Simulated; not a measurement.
Input and command of a calculation (plane waves; scalar-relativistic PAW potentials unless the input names others):

```yaml
crystal:
  lattice:
    - [6.7656596286, 0.0, 0.0]
    - [0.0, 6.8614915221, 0.0]
    - [0.0, 0.0, 4.4402481195]
  atoms:
    - { symbol: Pb, position: [0.0, 0.0, 0.0] }
    - { symbol: Pb, position: [0.5, 0.5, 0.5] }
    - { symbol: Cl, position: [0.2823695628, 0.3230010399, 0.0] }
    - { symbol: Cl, position: [0.7176304372, 0.6769989601, 0.0] }
    - { symbol: Cl, position: [0.7823695628, 0.1769989601, 0.5] }
    - { symbol: Cl, position: [0.2176304372, 0.8230010399, 0.5] }
basis:
  ecutwfc: 420
kpoints:
  mp_grid: { grid: [4, 4, 6] }
hamiltonian:
  xc: pbe
  hubbard: { sites: [{ species: Cl, l: f, u_eff: 30.0 }] }
scf:
  occupations: { method: gaussian, width: 0.02 }
  max_iter: 50
output:
  forces: true
  eigenvalues: true
  stress: true
```

```bash
dft run input.yaml --threads 1 --pin off --max-ram 2560MiB --backend cpu --events-out ev --progress --plain --runs-dir out
```

Task: Will this input run?

Result: The program refuses it, because of a U on a shell that isn't there (hamiltonian.hubbard: not typed → {"sites": [{"species": "Cl", "l": "f", "u_eff": 30.0}]}). Without that key it is accepted.

Abridged log:
```
Error: inconsistent input (hamiltonian.hubbard.sites[].l, hamiltonian.hubbard.sites[].shell): the file of Cl doesn't list 4f, and it can't be added: PBE doesn't bind the shell 4f of the free atom, whose level lies at +1.14 eV. Type an atom or ion with it (hamiltonian.pseudopotentials.projection_atoms), take another file or name another shell
```